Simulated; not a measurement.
Input for the program (plane-wave DFT), Cd2Hg:

```yaml
crystal:
  lattice:
    - [-1.9749663854, 1.9749663854, 4.2181270592]
    - [1.9749663854, -1.9749663854, 4.2181270592]
    - [1.9749663854, 1.9749663854, -4.2181270592]
  atoms:
    - { symbol: Cd, position: [0.334210115, 0.334210115, 0.0] }
    - { symbol: Cd, position: [0.665789885, 0.665789885, 0.0] }
    - { symbol: Hg, position: [0.0, 0.0, 0.0] }
basis:
  ecutwfc: 420
  xc_grid: 3
kpoints:
  mp_grid: { grid: [2, 2, 4] }
hamiltonian:
  xc: pbe
scf:
  occupations: { method: fermi_dirac, width: "600 K" }
output:
  forces: true
  stress: true
  eigenvalues: true
```

Command:

```bash
dft run input.yaml --threads 1 --pin off --max-ram 1331MiB --backend cpu --events-out ev --progress --plain --runs-dir out
```

Output, shortened (HF is the Harris–Foulkes energy, dr2 the density residual in eV):

```text
Warning: crystal.symmetry: narrowed to the stabiliser of the k-point mesh — unitary ops 16 → 8; excluded 8 operations that carry a point of the 2×2×4 mesh (shift [0, 0, 0]) off the mesh (the run samples exactly the mesh kpoints.mp_grid names, as under crystal.symmetry.detect: false, and its converged state has the mesh's symmetry, not the crystal's …
Pseudopotential: Cd, paw, valence charge 20, recommended cutoff 420 eV (normal)
Pseudopotential: Hg, paw, valence charge 20, recommended cutoff 420 eV (normal)
Crystal: 3 atoms, lattice volume = 65.811 Å³
Basis set: ecut = 420 eV, 1339 PW (Γ), exchange–correlation on 108×108×108 points (27 copies of the dense FFT grid, shifted against one another)
Bands: 36, of which v1, the nominal top of the filled ones, is band 30 counted from 1 (29 counted from 0)
Symmetry: 8 space group operations
k-points: 8 of 16
Initial density: superposition of atomic densities, corrected by the library's trained network
SCF iter   1: HF=-30321.777603 eV  Δρ=4.95e-3  dr2=2.72e-2
SCF iter   2: HF=-30321.771749 eV  Δρ=2.24e-3  dr2=2.69e-3
SCF iter   3: HF=-30321.771312 eV  Δρ=9.50e-4  dr2=5.00e-4
SCF iter   4: HF=-30321.771326 eV  Δρ=3.10e-4  dr2=7.03e-5
SCF iter   5: HF=-30321.771304 eV  Δρ=8.19e-5  dr2=2.49e-6
SCF iter   6: HF=-30321.771305 eV  Δρ=1.67e-5  dr2=1.24e-7
SCF iter   7: F=-30321.771305 eV  HF=-30321.771305 eV  Δρ=5.02e-6  dr2=8.52e-9
SCF 1 converged in 7 iterations: F = -30321.771305 eV  dr2 = 8.52e-9
SCF converged after 7 iterations
Free energy (F): -30321.771305 eV
E sigma→0 (E₀):  -30321.761180 eV
Entropy (-TS):   -0.020252 eV (-6.751 meV/atom)
Fermi energy:    14.828914 eV
--- Forces (eV/Å), atoms counted from 1 ---
  atom   1  Cd     0.00000000    -0.00000000     0.21206202
  atom   2  Cd    -0.00000000    -0.00000000    -0.21206202
  atom   3  Hg     0.00000000     0.00000000     0.00000000
--- Stress (GPa, compression-positive) ---
        7.223793       0.410071       0.000000
        0.410071       7.223793      -0.000000
        0.000000      -0.000000       4.789332
  P = ⅓ Tr σ = 6.4123 GPa (64.123 kbar)
```

These settings were drawn at random to show what each does; none of the numbers is a converged property of the crystal.

Run times: of two timed runs behind this (PBE single point; inputs of 3 atoms), the shorter took 3.6 s of wall time and the longer 6.8 s, on one thread (processor not recorded). The program was a development build.
